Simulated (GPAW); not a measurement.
The system is SnSe2.

```xyz
3
Lattice="3.8110 0.0000 0.0000 -1.9055 3.3004 0.0000 0.0000 0.0000 6.1360" Properties=species:S:1:pos:R:3 pbc="T T T"
Sn    0.0000    0.0000    0.0000
Se    1.9055    1.1001    4.6081
Se    0.0000    2.2003    1.5279
```

- Program: GPAW 26.7.0
- Task: relaxation of cell and atoms
- Functional: BLYP
- Potentials or basis: PAW data sets generated in the run's folder for this functional
- Cutoff: 600 eV
- Basis: pw
- k mesh: 6 × 6 × 3
- Occupations: fermi-dirac, width 0.05 eV
- Spin: no spin polarisation

At the start: pressure 9.4 GPa; volume 25.73 Å³/atom.

**Question.** How do energy, volume and symmetry change on relaxing?

**Answer.** Over 21 steps the energy falls by 126.6 meV/atom and the volume is 45.68 Å³/atom (+77.6 %); space group P-3m1 (No. 164, to 0.05 Å).

Step by step:
```csv
step,energy change (eV),largest force (eV/Å),pressure (GPa),volume (Å³)
1,0.0000,0.9928,9.41,77.18
2,-0.1095,0.6297,7.07,78.86
3,-0.2612,0.2088,1.70,84.11
4,-0.2706,0.3159,0.84,85.40
5,-0.2791,0.3566,0.18,86.74
6,-0.2905,0.3205,-0.36,88.47
7,-0.3000,0.1939,-0.46,89.80
8,-0.3042,0.0655,-0.17,90.07
9,-0.3058,0.0025,0.09,89.90
10,-0.3079,0.0476,0.35,89.73
11,-0.3125,0.1115,0.73,89.76
12,-0.3210,0.1667,1.10,90.54
13,-0.3342,0.1633,1.18,92.89
14,-0.3499,0.0831,0.79,97.38
15,-0.3621,0.0256,0.30,103.76
16,-0.3694,0.0335,0.13,111.32
17,-0.3738,0.0599,0.14,119.15
18,-0.3771,0.0586,0.12,127.28
19,-0.3787,0.0220,-0.03,131.95
20,-0.3797,0.0294,0.07,137.81
21,-0.3797,0.0026,0.01,137.04
```

Final structure:
```yaml
crystal:
  lattice:
    - [3.97504, 0.00000, 0.00000]
    - [-1.98752, 3.44248, 0.00000]
    - [0.00000, 0.00000, 10.01469]
  atoms:
    - { symbol: Sn, position: [0.00000, 0.00000, 0.00000] }
    - { symbol: Se, position: [0.66667, 0.33333, 0.84025] }
    - { symbol: Se, position: [0.33333, 0.66667, 0.15975] }
```

Caveat: the real-space grid changes only in steps as the cell moves; the volume moved by over 15 % at a fixed basis, so the end points are rough; this functional lacks dispersion, which binds the layers, so the pressure and a relaxed spacing across them are unreliable, and here the layers came unbound; the volume moved by +78 % from the deposited cell, more than functionals usually miss.

Run time: the BLYP cell relaxation behind this (3 atoms in its input) needed 10 min (wall time) on one thread of Arm Neoverse V1. The host was shared with other jobs, which can slow a run.
